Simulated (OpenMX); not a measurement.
CSO:

```
CELL_PARAMETERS angstrom
3.29399 1.90179 2.02352
-3.29399 1.90179 2.02352
0.00000 -3.80357 2.02352
ATOMIC_POSITIONS crystal
S 0.54100 0.54100 0.54100
O 0.99149 0.99149 0.99149
C 0.79770 0.79770 0.79770
```

The cell comes from a database or a generator and needn't be the stable form of this composition.

| Property | Result |
| --- | --- |
| Program | OpenMX 3.8.5 |
| Task | single point |
| Functional | PBE |
| Potentials or basis | OpenMX 2013 PBE set, S7.0-s2p2d1f1, O6.0-s2p2d1, C6.0-s2p2d1, grid cutoff 350 Ry |
| k mesh | 7 × 7 × 7 |
| Occupations | fermi-dirac, width 0.05 eV |
| Spin | no spin polarisation |

On this cell: pressure 1.5 GPa; largest force 1.201 eV/Å; band gap on the k mesh 5.08 eV, indirect (least direct gap 5.17 eV).

The same run follows on a disturbed copy (atoms moved at random, drawn with an rms of 0.05 Å):

```
S O C
1.0
     3.29399    1.90179    2.02352
    -3.29399    1.90179    2.02352
     0.00000   -3.80357    2.02352
S O C
1 1 1
Direct
  0.53721 0.54183 0.53875
  0.98830 0.99803 0.99781
  0.80369 0.80745 0.79619
```

Task: What does the disturbed cell give?

Result: The energy moves by +7.8 meV/atom; pressure 0.0 GPa; largest force 2.740 eV/Å; band gap on the k mesh 4.83 eV, indirect (least direct gap 4.95 eV).

Forces in eV/Å, atoms in the order of the input:
```
S    0.044  0.180  0.921
O    0.030  0.119  1.802
C   -0.072 -0.297 -2.723
```

Caveats: an odd mesh through Γ misses points on the zone boundary, where band edges often lie; the basis of atomic orbitals isn't converged, which shifts pressures, moduli and gaps; forces of over 1 eV/Å show positions far from the minimum, so gaps and moduli don't describe the material at rest (some runs).

Cost: of two timed runs behind this (PBE single point; inputs of 3 atoms), the shorter took 43 s of wall time and the longer 44 s, on one thread of AMD EPYC 9R45 (Zen 5). Launch command: `openmx CSO.dat -nt 1 > CSO.std`. The hosts were shared, so the times are rough.
